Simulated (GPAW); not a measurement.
Runs of GPAW 26.7.0 on SbAs. It takes space group R3m (No. 160, trigonal). Conventional cell: a = 4.065 Å, b = 4.065 Å, c = 11.150 Å, α = 90.00°, β = 90.00°, γ = 120.00°. Around Sb (site symmetry 3m) lie 3 As at 2.73 Å. Around As (site symmetry 3m) lie 3 Sb at 2.73 Å. The cell is a database's computed one.

| task | level | potentials or basis | spin | cell | optimizer | fmax | max steps | band path | band points | gap on the mesh (eV) | pressure (GPa) | relaxed volume (Å³/atom) | largest force (eV/Å) |
| --- | --- | --- | --- | --- | --- | --- | --- | --- | --- | --- | --- | --- | --- |
| relaxation of cell and atoms | PW91+D3(BJ) | PAW data sets generated in the run's folder for this functional, pw | off | relaxed | LBFGS | 0.02 eV/Å | 100 | - | - | none | 0.0 | 25.66 | 0.02 |
| band structure | C09-vdW | GPAW PAW data sets (gpaw-data 1.2.1), pw | SOC, no magnetisation | as given | - | - | - | GLB1,BZGX,QFP1Z,LP | 80 | - | - | - | 0.18 |
| relaxation of cell and atoms | AM05 | PAW data sets generated in the run's folder for this functional, pw | off | relaxed | LBFGS | 0.02 eV/Å | 100 | - | - | none | 0.0 | 25.17 | 0.01 |
| relaxation of cell and atoms | PBEsol+D3(BJ) | PAW data sets generated in the run's folder for this functional, pw | off | relaxed to 5 GPa | BFGS | 0.02 eV/Å | 40 | - | - | none | 4.9 | - | 0.01 |
| relaxation of cell and atoms | PW91 | PAW data sets generated in the run's folder for this functional, pw | off | relaxed | LBFGS | 0.02 eV/Å | 60 | - | - | none | 0.0 | (a) | 0.01 |

Alike in all rows: k mesh 6 × 6 × 6; cutoff (eV) 600; smearing fermi-dirac 0.05 eV.

**Question.** Estimate the missing entries.

**Answer.** (a) 26.75.

Caveats: the real-space grid changes only in steps as the cell moves (some runs); pairwise dispersion overbinds metals, which lowers pressure and volume (some runs); spin-orbit coupling was added after a scalar SCF, so levels and gaps hold it while energy, forces, pressure and moments don't (some runs); this program's spin-orbit splittings come out too wide for heavy elements (some runs); the PAW data sets were made with another functional, which shifts forces and pressure a little (some runs); the volume moved by over 15 % at a fixed basis, so the end points are rough (some runs).

A k mesh can miss the band edges, and rows without SOC leave out spin-orbit coupling on As, Sb.

A gap of «none» marks a metal or a gap under the smearing width.

Wall times with 2 atoms in the input: C09-vdW band structure, 61 s; PW91+D3(BJ) cell relaxation, 2.2 min; PBEsol+D3(BJ) cell relaxation, 3.2 min; PW91 cell relaxation, 3.2 min; AM05 cell relaxation, 3.7 min. They ran on one thread of Arm Neoverse V1. This isn't a like-for-like benchmark. The hosts were shared with other jobs, which can slow a run.
